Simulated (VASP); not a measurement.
Crystal: PrZn.

```
Zn Pr
1.0
     3.67000    0.00000    0.00000
     0.00000    3.67000    0.00000
     0.00000    0.00000    3.67000
Zn Pr
1 1
Direct
  0.00000 0.00000 0.00000
  0.50000 0.50000 0.50000
```

Base run:

| Quantity | Value |
| --- | --- |
| Program | VASP 6.6.1 |
| Functional | PBE |
| Potentials or basis | VASP PAW PBE potentials, release 64 (Zn, Pr) |
| Cutoff | 520 eV |
| k mesh | 7 × 7 × 7 |
| Occupations | gaussian, width 0.1 eV |
| Spin | collinear spin, typed start |
| Starting moments | [0.0, 1.71] μB |
| Fixed moment | 1.71 μB |
| Hubbard terms | Pr f U = 4.8 eV |

Its results: pressure 1.1 GPa; site moments Zn -0.05; Pr +1.83 μB.

Task: The run is repeated on the same cell with these changes: fixed moment from 1.71 μB to 4.55 μB; moments at the start from [0.0, 1.71] to [0.0, 4.55]. What comes out?

Result: Pressure 4.7 GPa; site moments Zn +0.23; Pr +2.67 μB.

Caveats: the magnetic or orbital state may not be the lowest; the total moment is fixed, so each spin has its own Fermi level.

Timing: of two timed runs behind this (PBE+U single point; inputs of 2 atoms), the shorter needed 81 s of wall time and the longer 90 s, on one MPI rank of Intel Xeon Platinum 8488C (Sapphire Rapids). Launch command: `mpirun -np 1 vasp_std > vasp.out`. The hosts were shared, so the times are rough.
